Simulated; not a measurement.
Cohesion in the molecular crystal ClF

These are results of DFT PBE+D3(BJ), scalar-relativistic, plane waves, PAW, not measurements.

Cutoff 420 eV; k points 4×6×4 on the computed 8-atom cell (Γ-centred); Gaussian smearing, width 0.02 eV; no spin polarisation.

The relaxed primitive cell holds 4 ClF (symmetry kept; residual pressure 0.00 GPa). Each molecule is also computed alone in a box with 9 Å or more between images, first as cut from the crystal, then relaxed.

```cif
data_structure
_symmetry_space_group_name_H-M 'P2_1/c'
_symmetry_Int_Tables_number 14
_cell_length_a 6.5924
_cell_length_b 3.6788
_cell_length_c 6.9211
_cell_angle_alpha 90.000
_cell_angle_beta 105.451
_cell_angle_gamma 90.000
_cell_volume 161.78
loop_
_atom_site_label
_atom_site_type_symbol
_atom_site_symmetry_multiplicity
_atom_site_Wyckoff_symbol
_atom_site_fract_x
_atom_site_fract_y
_atom_site_fract_z
_atom_site_occupancy
Cl1 Cl 4 e 0.15125 0.51227 0.28901 1
F1 F 4 e 0.36540 0.78473 0.34425 1
```

What is the lattice energy?

-0.362 eV (-34.9 kJ/mol) a molecule against the relaxed free molecules, without zero-point or thermal terms. Free molecules keep the site symmetry that they have in the crystal, and one conformer stands for all of a formula. The molecules are strained by 0.020 eV each in the crystal, which takes 40.4 Å³ a molecule. The gap on the mesh is 2.03 eV in the crystal and 3.22 eV between the free molecule's highest filled and lowest empty level.

Cost: 3 runs of about 0.76 core-minutes in all, on Arm Neoverse V1 (shared hosts).